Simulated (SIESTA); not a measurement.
Runs of SIESTA 5.4.2 on TaW. The cell holds a slab with vacuum, 6 atoms: a = 2.816 Å, b = 2.816 Å, c = 26.303 Å, α = 90.00°, β = 90.00°, γ = 110.04°. 

```csv
potentials or basis,gap on the mesh (eV),largest force (eV/Å)
"PseudoDojo 0.4 standard (PBE files), TZP (energy shift 0.003 Ry; two zetas on semicore shells)",none,0.48
"PseudoDojo 0.4 standard (PBE files), SZ (energy shift 0.003 Ry)",none,1.02
"PseudoDojo 0.4 standard (PBE files), DZP (energy shift 0.003 Ry; two zetas on semicore shells)",none,0.44
"PseudoDojo 0.4 standard (PBE files), DZDP (energy shift 0.003 Ry; two zetas on semicore shells)",none,(a)
"PseudoDojo 0.4 standard (PBE files), TZDP (energy shift 0.003 Ry; two zetas on semicore shells)",none,0.48
```

Alike in all rows: task band structure; level PBE; no spin polarisation; cell as given; k mesh 7 × 7 × 1; smearing fermi-dirac 0.05 eV; grid cutoff 800 Ry; energy shift 0.003 Ry.

Fill in the values left out.

(a) 0.47.

Caveats: spin-orbit coupling is left out, which moves the levels of the heavy elements; the basis of atomic orbitals isn't converged, which shifts pressures, moduli and gaps; the basis has no polarisation orbitals (some runs).

A k mesh can miss the band edges, and the runs leave out spin-orbit coupling on Ta, W.

A gap of «none» marks a metal or a gap under the smearing width.

Timing: 5 timed runs behind this (PBE band structure; inputs of 6 atoms) took 65 s to 6.1 min of wall time each (median 3.9 min), on one thread of Arm Neoverse V2. Launch command of the longest: `siesta TaW.fdf > TaW.out 2>&1`. The hosts were shared with other jobs, which can slow a run.
